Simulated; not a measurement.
# NiSe: magnetic order and moments, part 2 of 2

The task, for NiSe: make a base run at the listed cell, then find which magnetic order is lowest.

DFT PBE, scalar-relativistic, plane waves, PAW for the base; runs at other levels say so in their headings and inputs. The steps go on from the part before. Steps at another level of theory say so in their titles or inputs.

## Step 7: Magnetic start with r2SCAN: no spin polarisation

input.yaml reads:

```yaml
crystal:
  lattice:
    - [3.6613005149, 0.0, 0.0]
    - [-1.8306502575, 3.1707792568, 0.0]
    - [0.0, 0.0, 5.3562]
  atoms:
    - { symbol: Ni, position: [0.0, 0.0, 0.0] }
    - { symbol: Ni, position: [0.0, 0.0, 0.5] }
    - { symbol: Se, position: [0.3333333333, 0.6666666667, 0.25] }
    - { symbol: Se, position: [0.6666666667, 0.3333333333, 0.75] }
basis:
  ecutwfc: 500
kpoints:
  mp_grid: { grid: [12, 12, 8] }
hamiltonian:
  xc: r2scan
scf:
  occupations: { method: gaussian, width: 0.1 }
  lower_state_search: "off"
output:
  forces: true
  stress: true
  eigenvalues: true
```

The run is started by

```sh
dft run input.yaml --threads 1 --pin off --max-ram 2560MiB --backend cpu --events-out ev --progress --plain --runs-dir out
```

The log of the run, cut to the lines that bear on the results:

```text
Warning: RAYON_NUM_THREADS=1 ignored (pool sized by the plan → 1); use --threads N
[...]
Pseudopotentials: kind: paw
Pseudopotential: Ni, paw, valence charge 18, recommended cutoff 500 eV (meta_gga), Ni.paw
Pseudopotential: Se, paw, valence charge 16, recommended cutoff 500 eV (meta_gga), Se.paw
Functional definition: r2SCAN
[...]
Crystal: 4 atoms, lattice volume = 62.181 Å³
Basis set: ecut = 500 eV, 1567 PW (Γ), exchange–correlation on 108×108×160 points (64 copies of the dense FFT grid, shifted against one another)
Bands: 41, of which v1, the nominal top of the filled ones, is band 34 counted from 1 (33 counted from 0)
Symmetry: 24 space group operations
Space group: P63/mmc (ITA 194), of the structure as read, at distance tolerance 4.0e-5 Å
k-points: 95 of 1152
[...]
SCF iter   1: F=-22647.739857 eV  HF=-22647.696606 eV  |F-HF|=4.33e-2  |Δ(HF+E_count)|=         —  Δρ=2.08e-2  dr2=1.81e-1  dr2_τ=8.07e-2  ethr=1.77e-3  ⟨swp⟩=5.3  Hψ=14231  notcnv=0  defer=30
[...]
SCF iter   8: F=-22647.861352 eV  HF=-22647.861352 eV  |F-HF|=7.45e-9  |Δ(HF+E_count)|=   4.42e-7  Δρ=5.78e-6  dr2=1.50e-8  dr2_τ=1.05e-9  ethr=1.47e-10  ⟨swp⟩=8.8  Hψ=21528  notcnv=0
[...]
SCF converged after 8 iterations
Free energy (F): -22647.861352 eV
[...]
E sigma→0 (E₀):  -22647.853777 eV
Entropy (-TS):   -0.015150 eV (-3.788 meV/atom)
Fermi energy:    13.942011 eV
[...]
--- Forces (eV/Å), atoms counted from 1 ---
  atom   1  Ni     0.00000000     0.00000000     0.00000000
  atom   2  Ni     0.00000000     0.00000000     0.00000000
  atom   3  Se     0.00000000     0.00000000     0.00000000
  atom   4  Se    -0.00000000    -0.00000000     0.00000000
[...]
--- Stress (GPa, compression-positive) ---
       -2.191075      -0.000000       0.000000
       -0.000000      -2.191075       0.000000
        0.000000       0.000000      -3.380861
  P = ⅓ Tr σ = -2.5877 GPa (-25.877 kbar)
--- Band table (eV; the first three rows and the last of 95) ---
[...]
```

Wall time 27 s (1 thread of Arm Neoverse V2, shared host); peak memory 0.61 GiB.

This run gives -5661.9634 eV/atom at zero smearing, pressure -2.59 GPa and no gap on the mesh.

## Step 8: Magnetic start with r2SCAN: large parallel starting moments

Edit input.yaml of step 7 so:

```diff
@@ -6,4 +6,4 @@
   atoms:
-    - { symbol: Ni, position: [0.0, 0.0, 0.0] }
-    - { symbol: Ni, position: [0.0, 0.0, 0.5] }
+    - { symbol: Ni, position: [0.0, 0.0, 0.0], spin: 3.5 }
+    - { symbol: Ni, position: [0.0, 0.0, 0.5], spin: 3.5 }
     - { symbol: Se, position: [0.3333333333, 0.6666666667, 0.25] }
@@ -23 +23,8 @@
   eigenvalues: true
+  populations: true
+  write_density: true
+  write_potential: true
+  elf: true
+  volumetric_format: npy
+magnetization:
+  spin_polarized: true
```

The run is started by

```sh
dft run input.yaml --threads 1 --pin off --max-ram 2560MiB --backend cpu --events-out ev --progress --plain --runs-dir out
```

The log of the run, cut to the lines that bear on the results:

```text
Warning: RAYON_NUM_THREADS=1 ignored (pool sized by the plan → 1); use --threads N
[...]
Pseudopotentials: kind: paw
Pseudopotential: Ni, paw, valence charge 18, recommended cutoff 500 eV (meta_gga), Ni.paw
Pseudopotential: Se, paw, valence charge 16, recommended cutoff 500 eV (meta_gga), Se.paw
Functional definition: r2SCAN
[...]
Crystal: 4 atoms, lattice volume = 62.181 Å³
Basis set: ecut = 500 eV, 1567 PW (Γ), exchange–correlation on 108×108×160 points (64 copies of the dense FFT grid, shifted against one another)
Bands: 45, of which v1, the nominal top of the filled ones, is band 34 counted from 1 (33 counted from 0)
Symmetry: 24 space group operations
Space group: P63/mmc (ITA 194), of the structure as read, at distance tolerance 4.0e-5 Å
Magnetic group: BNS 194.263 (UNI 1493), of the structure as read, at distance tolerance 4.0e-5 Å
k-points: 95 of 1152
[...]
Starting moments: Σ|m| = 7 μB on 2 of 4 sites
[...]
Free energy (F): -22647.861352 eV
[...]
E sigma→0 (E₀):  -22647.853777 eV
Entropy (-TS):   -0.015151 eV (-3.788 meV/atom)
Fermi energy:    13.942030 eV
[...]
--- Forces (eV/Å), atoms counted from 1 ---
  atom   1  Ni    -0.00000000    -0.00000000    -0.00000000
  atom   2  Ni    -0.00000000    -0.00000000     0.00000000
  atom   3  Se     0.00000000     0.00000000     0.00000000
  atom   4  Se    -0.00000000    -0.00000000     0.00000000
[...]
--- Stress (GPa, compression-positive) ---
       -2.191382      -0.000000       0.000000
       -0.000000      -2.191382       0.000000
        0.000000       0.000000      -3.381103
  P = ⅓ Tr σ = -2.5880 GPa (-25.880 kbar)
--- Band table (eV; the first three rows and the last of 190) ---
[...]
--- Löwdin populations: 4 sites ---
  site symbol       q [e]    m [muB]
     0     Ni     17.4368     0.0002
     1     Ni     17.4368     0.0002
     2     Se     16.3786     0.0001
     3     Se     16.3786     0.0001
  spilling = 0.005429 (of n_electrons = 68.000000)
```

Wall time 4.9 min (1 thread of Arm Neoverse V2, shared host); peak memory 0.79 GiB.

Per atom:

```csv
atom,Löwdin electrons
Ni1,17.44
Ni2,17.44
Se3,16.38
Se4,16.38
```

The Löwdin counts miss 0.37 of the 68 electrons, which the atomic orbitals do not span, so they are no charges.

Density in a lattice plane of the grid's cell (edges 3.66 and 5.36 Å, at 0.000 of the third edge), which holds Ni.

Ten even steps from '0' (0.14 e/Å³) to '9' (60.97 e/Å³):
```
5310000000000013
1000000000000000
0000000000000000
0000000000000000
0000000000000000
0000000000000000
0000000000000000
1000000000000000
5310000000000013
9510000000000015
5310000000000013
1000000000000000
0000000000000000
0000000000000000
0000000000000000
0000000000000000
0000000000000000
1000000000000000
5310000000000013
9610000000000016
```
Columns run along the first of these edges and rows up along the second, over one cell in 16 and 20 even steps from the bottom left corner. Atoms in the plane (fractional): Ni at (0.00, 0.00), Ni at (0.00, 0.50).

ELF in the same plane.

Ten even steps from ' ' (0.13) to '@' (0.72):
```
##**--..    ..........    ..--**
==--..    ..--======--..    ..--
....    ..==**######**==..    ..
      ..--**##%%%%%%##**--..    
    ..::==##%%%%%%%%%%##==::..  
      ..--**##%%%%%%##**--..    
....    ..==**######**==..    ..
==--..    ..--======--..    ..--
##++--..    ..........    ..--++
@@##==::                  ::==##
##++--..    ..........    ..--++
==--..    ..--======--..    ..--
....    ..==**######**==..    ..
      ..--**##%%%%%%##**--..    
    ..::==##%%%%%%%%%%##==::..  
      ..--**##%%%%%%##**--..    
....    ..==**######**==..    ..
==--..    ..--======--..    ..--
##**--..    ..........    ..--**
@@##==::                  ::==##
```
Columns run along the first of these edges and rows up along the second, over one cell in 16 and 20 even steps from the bottom left corner. Atoms in the plane (fractional): Ni at (0.00, 0.00), Ni at (0.00, 0.50).

Both are smooth fields of the valence electrons: close to the nuclei they are not physical.

Outside the cores ELF peaks at 0.80 in the shell around Se, 0.9 Å from Se.

Result: -5661.9634 eV/atom at zero smearing, pressure -2.59 GPa and no gap on the mesh. The moments have vanished. The log warns that the starting moments were lost; that the state wasn't tested for a lower one.

## Step 9: The magnetic starts in order of energy with r2SCAN

All runs keep the base geometry. Energies are extrapolated to zero smearing. Site moments are spin moments in atom-centred spheres that scale with the neighbour distance.

```csv
start,ends,energy above the lowest (meV/atom),site moments (μB),gap on the mesh (eV),pressure (GPa),CPU time
no spin,non-magnetic (imposed),0.00,none,metal,-2.6,27 s
large parallel starting moments,non-magnetic,0.00,none over 0.05,metal,-2.6,4.9 min
```

## Step 10: Summary of results

What follows sums up all 2 parts.

| quantity | value |
| --- | --- |
| base run | pressure -0.3 GPa, largest force 0.00 eV/Å, no gap on the mesh |
| magnetic state | non-magnetic from all starts in the table |
| magnetic state with r2SCAN | non-magnetic from all starts in the table |

**Reading.** All starts in the table end without moments: as far as tried, the cell is non-magnetic at this level. All starts in the table with r2SCAN end without moments: as far as tried, the cell is non-magnetic at this level. A spin-polarised run here lost its starting moments, which speaks against magnetism, though one start doesn't rule it out.
